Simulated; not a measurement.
## ScGa6Fe6, a database entry at a rescaled volume

```yaml
crystal:
  lattice:
    - [0.00000, 0.00000, 5.06802]
    - [4.26517, -4.35724, 2.53401]
    - [4.26517, 4.35724, -2.53401]
  atoms:
    - { symbol: Fe, position: [0.50000, 0.75700, 0.75700] }
    - { symbol: Fe, position: [0.50000, 0.24300, 0.24300] }
    - { symbol: Ga, position: [0.33500, 0.16500, 0.83500] }
    - { symbol: Ga, position: [0.66500, 0.83500, 0.16500] }
    - { symbol: Ga, position: [0.00000, 0.33600, 0.33600] }
    - { symbol: Ga, position: [0.00000, 0.66400, 0.66400] }
    - { symbol: Sc, position: [0.00000, 0.00000, 0.00000] }
    - { symbol: Ga, position: [0.34500, 0.65500, 0.34500] }
    - { symbol: Ga, position: [0.65500, 0.34500, 0.65500] }
    - { symbol: Fe, position: [0.50000, 0.00000, 0.50000] }
    - { symbol: Fe, position: [0.00000, 0.00000, 0.50000] }
    - { symbol: Fe, position: [0.50000, 0.50000, 0.00000] }
    - { symbol: Fe, position: [0.00000, 0.50000, 0.00000] }
```

Method: r2SCAN, no spin polarisation; PAW, plane waves to 500 eV, 6×6×6 Γ-centred mesh, fermi-dirac occupations (width 0.1 eV), atoms fixed.

What do density and ELF say about some of the short contacts?

Fe–Fe at 2.52 Å: least valence density 0.35 e/Å³ and ELF 0.32 there. Fe–Ga at 2.52 Å: least valence density 0.33 e/Å³ and ELF 0.33 there. Ga–Ga at 2.70 Å: least valence density 0.26 e/Å³ and ELF 0.46 there. Both are smooth PAW fields, read partly inside the augmentation spheres.

What does the stress say?

The pressure is -14.7 GPa (compression positive), so with the atoms held at these fractions the cell would first shrink. The principal stresses -16.5, -14.0, -13.6 GPa differ, so its shape would change too.

Which atom feels the largest force, and which way?

The largest is on Ga3 (and as large on other atoms): 0.53 eV/Å, components (0.00, -0.53, 0.00). It makes 125° with the line to a nearest neighbour, Fe1 at 2.52 Å.

Metal or insulator?

It is a metal, with about 26 states/eV a cell as the mean within 0.25 eV of the Fermi level, mostly Fe d (90 %).

Which element gives electrons and which takes them?

Bader charges in e: Sc +1.59, Ga -0.17 to +0.03, Fe -0.20. In the mean Sc gives up most and Fe takes most.

Origin: a database entry at a rescaled volume. Caveats: no spin polarisation, so a magnetic state may lie lower; atoms or cell far from equilibrium.

Time and hardware: the run behind this (13 atoms in its input) took 2.9 min (wall time) on one thread (processor not recorded). The program was a development build.
